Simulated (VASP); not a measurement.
MgF2:

```
Mg F
1.0
     4.76150    0.00000    0.00000
     0.00000    4.76150    0.00000
     0.00000    0.00000    4.76150
Mg F
4 8
Cartesian
  0.0000 0.0000 0.0000
  2.3807 0.0000 2.3807
  2.3807 2.3807 0.0000
  0.0000 2.3807 2.3807
  1.6432 1.6432 1.6432
  0.7376 3.1183 4.0239
  4.0239 0.7376 3.1183
  3.1183 4.0239 0.7376
  3.1183 3.1183 3.1183
  4.0239 1.6432 0.7376
  0.7376 4.0239 1.6432
  1.6432 0.7376 4.0239
```

The cell comes from a database or a generator and needn't be the stable form of this composition.

Base run:

* Program: VASP 6.6.1
* Functional: r2SCAN
* Potentials or basis: VASP PAW PBE potentials, release 64 (Mg, F)
* Cutoff: 520 eV
* k mesh: 4 × 4 × 4
* Occupations: fermi-dirac, width 0.02 eV
* Spin: no spin polarisation

Its results: band gap on the k mesh 8.87 eV, direct; pressure 14.3 GPa; largest force 0.032 eV/Å.

Question: The run is repeated on the same cell with these changes: functional from r2SCAN to PBE. What comes out?

Answer: Band gap on the k mesh 7.89 eV, direct; pressure 20.9 GPa; largest force 0.014 eV/Å.

r2SCAN gives the wider gap, since meta-GGAs in the generalised Kohn-Sham scheme recover part of the derivative discontinuity.

Caveats: the PAW data sets were made with another functional, which shifts forces and pressure a little (some runs); so large a pressure means that the cell lies far from this level's equilibrium, or that cutoff or potentials fall short (some runs).

Cost: of two timed runs behind this (inputs of 12 atoms), the shorter took 35 s of wall time and the longer 2.4 min, on one MPI rank of Intel Xeon 6975P-C (Granite Rapids). Launch command: `mpirun -np 1 vasp_std > vasp.out`. The hosts were shared, so the times are rough.
